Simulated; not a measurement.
A run of the program is set up as follows.

File input:

```
crystal:
  lattice:
    - [3.63966418, 0.0, 0.0]
    - [-1.81983209, 3.1520416411, 0.0]
    - [0.0, 0.0, 6.05556247]
  atoms:
    - { symbol: Hf, position: [0.0, 0.0, 0.0] }
    - { symbol: S, position: [0.3333333333, 0.6666666667, 0.23604795] }
    - { symbol: S, position: [0.6666666667, 0.3333333333, 0.76395205] }
hamiltonian:
  xc: pbe0
  pseudopotentials: { kind: paw }
kpoints:
  mp_grid: { grid: [6, 6, 4] }
  band_path:
    path:
      - [[0.0, 0.0, 0.0], [0.5, 0.0, 0.0], [0.3333333333, 0.3333333333, 0.0], [0.0, 0.0, 0.0], [0.0, 0.0, 0.5], [0.5, 0.0, 0.5], [0.3333333333, 0.3333333333, 0.5], [0.0, 0.0, 0.5]]
      - [[0.5, 0.0, 0.5], [0.5, 0.0, 0.0]]
      - [[0.3333333333, 0.3333333333, 0.0], [0.3333333333, 0.3333333333, 0.5]]
    npoints: 4
scf:
  occupations: { method: fermi_dirac, width: 0.05 }
  n_extra_bands: 7
output:
  forces: true
  stress: true
  eigenvalues: true
  fatbands: false
```

**Question.** Estimate the pressure.

**Answer.** 1.0 GPa.

**Question.** Estimate the band gap on the k mesh.

**Answer.** 2.74 eV, indirect (least direct gap 3.61 eV).

**Question.** Estimate the band gap along the path.

**Answer.** 2.72 eV, indirect (least direct gap 3.66 eV).

**Question.** What does it give for the largest force?

**Answer.** 0.049 eV/Å.

Forces in eV/Å, atoms in the order of the input:
```
Hf   0.000  0.000  0.000
S    0.000  0.000  0.049
S    0.000  0.000 -0.049
```

Caveat: spin-orbit coupling is left out, which moves the levels of the heavy elements; this functional lacks dispersion, which binds the layers, so the pressure and a relaxed spacing across them are unreliable; the PAW data sets come from PBE, with cores solved anew for the run's functional, which leaves a small shift of forces and pressure; the thresholds are loose for stress.

**Measured values to compare with.**

“Stress-Tuned Optical Transitions in Layered 1T-MX2 (M=Hf, Zr, Sn; X=S, Se) Crystals”, 2022, pmc:9565717 quotes, for a bulk crystal of HfS2: band gap 1.96 eV (indirect).

Measured gap of HfS2: 1.96 eV (indirect; quoted in “Stress-Tuned Optical Transitions in Layered 1T-MX2 (M=Hf, Zr, Sn; X=S, Se) Crystals”, 2022, pmc:9565717). This calculation gives 2.72 eV (+0.76 eV). Spin-orbit coupling on Hf is left out. The value is that of PBE0, without temperature or zero-point motion. The cell is a database's relaxed one, not the measured one, which moves gaps too.

Time and hardware: the PBE0 band structure behind this (3 atoms in its input) took 1.7 min of wall time on one NVIDIA H100 GPU, with 2 threads of AMD EPYC 7R13 (Zen 3). The host was shared, so the time is rough. The program was a development build.
